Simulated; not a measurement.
input.yaml

```yaml
crystal:
  lattice:
    - [4.4907941892, 0.0, -0.0373441333]
    - [-2.2453970946, 3.9171894151, 0.0186720666]
    - [-0.0612756034, 0.0, 7.5092263615]
  atoms:
    - { symbol: Cd, position: [0.3214000706, 0.6581309507, 0.0057386875] }
    - { symbol: Cd, position: [0.6632691299, 0.3418690493, 0.5057386875] }
    - { symbol: Te, position: [0.3426027773, 0.669874765, 0.3692613125] }
    - { symbol: Te, position: [0.6727280223, 0.330125235, 0.8692613125] }
basis:
  ecutwfc: 420
kpoints:
  mp_grid: { grid: [9, 9, 6] }
hamiltonian:
  xc: pbe
scf:
  occupations: { method: gaussian, width: 0.05 }
output:
  forces: true
  stress: true
  eigenvalues: true
  populations: true
```

It can be run as
```bash
dft run input.yaml --threads 1 --pin off --backend cpu --events-out ev --progress --plain --runs-dir out  # memory cap (--max-ram) not shown
```

These are results of an electronic-structure code, DFT PBE, scalar-relativistic, plane waves, PAW, not measurements.

Part of what the program printed, abridged (final results; tables in files aren't shown):

```
SCF 1 converged in 7 iterations: F = -30470.453747 eV  dr2 = 5.04e-8
SCF converged after 7 iterations
Free energy (F): -30470.453747 eV
Harris-Foulkes:  -30470.453747 eV  (|F-HF|=4.56e-8)
Internal energy: -30470.453747 eV  (E = F + TS)
E sigma→0 (E₀):  -30470.453747 eV
Fermi energy:    8.384473 eV
--- Per-component energies (eV) ---
  E_band       = -1555.068184
  E_kinetic    = 1372.931656
  E_local      = -10726.907371  (includes V_loc(G=0)·N_el)
  E_nonlocal   = -553.570274
  E_hartree    = 5423.071837
  E_xc         = -603.125365
  E_vxc        = -653.029519  (∫ρ·V_xc dr)
  E_paw        = -17491.543852  (= ΣΔE_a)
  E_vpaw       = -1840.643408  (= ΣTr[D̂ρ^β])
  E_aug_tail   = -0.000371  (compensation charges beyond the density's cutoff)
  E_ewald      = -7891.310006
  E_smearing   =  0.000000  (= −TS)
--- Forces (eV/Å), atoms counted from 1 ---
  atom   1  Cd     0.43120988     0.16415233    -0.26724820
  atom   2  Cd     0.43120988    -0.16415233    -0.26724820
  atom   3  Te    -0.43122186     0.18640379     0.26724923
  atom   4  Te    -0.43122186    -0.18640379     0.26724923
--- Stress (GPa, compression-positive) ---
        4.368662       0.000000       1.191792
        0.000000       3.300001       0.000000
        1.191792       0.000000       5.024809
  P = ⅓ Tr σ = 4.2312 GPa (42.312 kbar)
--- Band table (eV; the first three rows and the last of 140) ---
  k-point 0: bands = ["-94.3132", "-94.3132", "-55.3808", "-55.3807", "-55.3747", "-55.3747", "-55.3739", "-55.3739", "-28.2050", "-28.2047", "-28.1997", "-28.1996", "-28.1815", "-28.1814", "-28.1740", "-28.1740", "-28.1704", "-28.1703", "-3.4706", "-3.0366", "-0.5455", "-0.4833", "-0.4782", "-0.4105", "-0.4044", "-0.2386", "-0.2362", "-0.2105", "-0.2072", "0.1257", "3.1504", "7.0853", "7.1097", "7.7253", "7.9647", "7.9660", "8.8015", "9.8073", "12.4205", "12.5380", "12.6356", "13.7008", "13.8016", "15.2986"]
  k-point 1: bands = ["-94.3132", "-94.3132", "-55.3808", "-55.3807", "-55.3747", "-55.3747", "-55.3739", "-55.3739", "-28.2049", "-28.2047", "-28.1996", "-28.1996", "-28.1815", "-28.1814", "-28.1740", "-28.1740", "-28.1704", "-28.1703", "-3.4412", "-3.0644", "-0.5313", "-0.4772", "-0.4763", "-0.4142", "-0.4080", "-0.2361", "-0.2337", "-0.2115", "-0.2089", "0.0341", "3.3996", "7.0093", "7.1341", "7.1636", "7.9006", "7.9024", "9.4182", "9.8581", "12.4758", "12.4960", "12.6125", "13.5726", "13.6736", "15.1410"]
  k-point 2: bands = ["-94.3132", "-94.3132", "-55.3808", "-55.3808", "-55.3747", "-55.3747", "-55.3739", "-55.3739", "-28.2049", "-28.2047", "-28.1996", "-28.1996", "-28.1815", "-28.1814", "-28.1740", "-28.1740", "-28.1704", "-28.1704", "-3.3604", "-3.1419", "-0.4998", "-0.4762", "-0.4401", "-0.4217", "-0.4156", "-0.2300", "-0.2271", "-0.2163", "-0.2149", "-0.1531", "4.0486", "5.9605", "7.2679", "7.2873", "7.7349", "7.7409", "9.9959", "10.0448", "12.5576", "12.6338", "12.7503", "13.2923", "13.3883", "14.2297"]
  k-point 139: bands = ["-94.3132", "-94.3132", "-55.3808", "-55.3808", "-55.3747", "-55.3747", "-55.3740", "-55.3740", "-28.2046", "-28.2044", "-28.1998", "-28.1997", "-28.1816", "-28.1814", "-28.1736", "-28.1735", "-28.1702", "-28.1702", "-3.0875", "-2.9215", "-0.4568", "-0.4373", "-0.3589", "-0.3412", "-0.2615", "-0.2559", "-0.2189", "-0.2185", "-0.0002", "0.3561", "3.5213", "4.4206", "5.3347", "5.5504", "6.5910", "6.7853", "10.9287", "11.6496", "11.9640", "12.7408", "13.5969", "13.6149", "14.5923", "15.0512"]
--- Löwdin populations: 4 sites ---
  site symbol q [e]
     0     Cd     18.8444
     1     Cd     18.8444
     2     Te     16.9334
     3     Te     16.9334
  spilling = 0.006173 (of n_electrons = 72.000000)
```

The run converged.

Timing: the PBE single point behind this (4 atoms in its input) took 39 s on one thread (processor not recorded). The program was a development build.
